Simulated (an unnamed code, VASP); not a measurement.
**One calculation of BaS, two programs**

```xyz
4
Lattice="5.3491 0.0000 0.0000 0.0000 5.3491 0.0000 0.0000 0.0000 4.5053" Properties=species:S:1:pos:R:3 pbc="T T T"
Ba    0.0000    2.6746    1.3243
Ba    2.6746    0.0000    3.1811
S     2.6746    2.6746    0.0000
S     0.0000    0.0000    0.0000
```

Alike in both runs: task single point; functional PBEsol; k mesh 4 × 4 × 4; occupations gaussian, width 0.1 eV; no spin polarisation.

```csv
,VASP,unnamed code
version,VASP 6.6.1,unnamed code
potentials or method,"VASP PAW PBE potentials, release 64 (Ba_sv, S)","scalar-relativistic, plane waves, PAW"
plane-wave cutoff (eV),520,420
valence electrons in the cell,32,32
```

The unnamed code gave:

| Item | Value |
| --- | --- |
| gap on the k mesh at the Fermi level (eV) | 2.47 |
| least direct gap on the mesh (eV) | 2.48 |
| pressure (GPa) | 0.0 |
| largest component of the traceless stress (GPa) | 3.45 |
| rms of the force components (eV/Å) | 0.095 |

**Question.** What did VASP give for the same quantities?

**Answer.** gap on the k mesh at the Fermi level (eV): 2.44; least direct gap on the mesh (eV): 2.45; pressure (GPa): 0.9; largest component of the traceless stress (GPa): 3.75; rms of the force components (eV/Å): 0.149.

Atom by atom the forces differ by 0.054 eV/Å (rms over components). With one functional, cell and mesh, what is left measures potentials, basis and numerics.

Caveats: the PAW data sets were made with another functional, which shifts forces and pressure a little (VASP); spin-orbit coupling is left out, which moves the levels of the heavy elements. A k mesh can miss the band edges.

Run times:

|  | VASP | unnamed code |
| --- | --- | --- |
| wall time | not given | 6.1 s |
| run on | 1 core | 1 thread |
| processor | AMD EPYC 9R45 (Zen 5) | not recorded |
| launch command | `mpirun -np 1 vasp_std > vasp.out` | `dft run input.yaml --threads 1 --pin off --max-ram 1331MiB --backend cpu --events-out ev --progress --plain --runs-dir out` |

Each time is that of a single run on a shared host, so it is rough. A run may also have computed things that aren't shown. The unnamed code was a development build.
